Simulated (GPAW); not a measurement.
Set up this calculation in GPAW 26.7.0, as an ASE script.

```
Task                : relaxation of cell and atoms
Functional          : BLYP
Dispersion          : D4
Potentials or basis : PAW data sets generated in the run's folder for this functional
Cutoff              : 600 eV
Basis               : pw
k mesh              : 7 × 7 × 7
Occupations         : fermi-dirac, width 0.05 eV
Spin                : no spin polarisation
Eigensolver         : davidson
Maxiter             : 150
Optimizer           : BFGS
Fmax                : 0.02 eV/Å
Max steps           : 40
```

The structure of Sn lies in Sn.cif:

```cif
data_Sn
_cell_length_a 4.45495439
_cell_length_b 4.45495439
_cell_length_c 4.45495439
_cell_angle_alpha 97.40468633
_cell_angle_beta 97.40468633
_cell_angle_gamma 137.92314353
_space_group_name_H-M_alt 'P1'
_space_group_name_Hall 'P 1'
_space_group_IT_number 1
loop_
_space_group_symop_operation_xyz
'x,y,z'
loop_
_atom_site_label
_atom_site_type_symbol
_atom_site_symmetry_multiplicity
_atom_site_Wyckoff_symbol
_atom_site_fract_x
_atom_site_fract_y
_atom_site_fract_z
_atom_site_occupancy
Sn1 Sn 1 a 0.0000000000 0.0000000000 0.0000000000 1
Sn2 Sn 1 a 0.7500000000 0.2500000000 0.5000000000 1
```

The input as run:

run.py

```python
from ase.calculators.mixing import SumCalculator
from ase.filters import FrechetCellFilter
from ase.io import read, write
from ase.optimize import BFGS
from dftd4.ase import DFTD4
from gpaw import GPAW, PW, setup_paths

setup_paths.insert(0, '.')

atoms = read('Sn.cif')

calc = GPAW(mode=PW(600),
            xc='BLYP',
            kpts={'size': (7, 7, 7), 'gamma': True},
            occupations={'name': 'fermi-dirac', 'width': 0.05},
            nbands=24,
            convergence={'density': 1e-05, 'energy': 1e-05},
            eigensolver='davidson',
            maxiter=150,
            txt='gpaw.txt')
atoms.calc = SumCalculator([calc, DFTD4(method='blyp')])
opt = BFGS(FrechetCellFilter(atoms), trajectory='relax.traj', logfile='-')
done = opt.run(fmax=0.02, steps=40)
calc.write('gs.gpw')
write('result.traj', atoms)
print('Converged:', done)
print('Cell:', atoms.cell.cellpar().round(4))
print('Volume:', round(atoms.get_volume(), 4))
print(atoms.get_scaled_positions().round(5))
```

Potentials or basis: PAW data sets generated in the run's folder for this functional, pw.

Command:

```bash
$ gpaw-setup -f BLYP Sn
$ OMP_NUM_THREADS=1 python run.py
```

Results of the run:

```yaml
Relaxed_volume: 28.21 Å³/atom
Relaxed_cell: a = 4.472 Å, b = 4.472 Å, c = 4.472 Å, α = 97.59°, β = 97.59°, γ = 137.37°
Space_group_after_relaxing_to_0.05_Å: I4_1/amd (No. 141)
Energy_gained_by_relaxing: 2.2 meV/atom
Ionic_steps: 5
Pressure_after_relaxing: 0.0 GPa
Band_gap_on_the_k_mesh: none (metal or under the smearing width)
Dispersion_energy_per_atom: -0.771 eV
```

Caveat: the real-space grid changes only in steps as the cell moves; pairwise dispersion overbinds metals, which lowers pressure and volume.

Wall time 2.4 min on 1 thread of Intel(R) Xeon(R) Platinum 8488C (Sapphire Rapids) (shared host), peak memory 0.28 GiB.
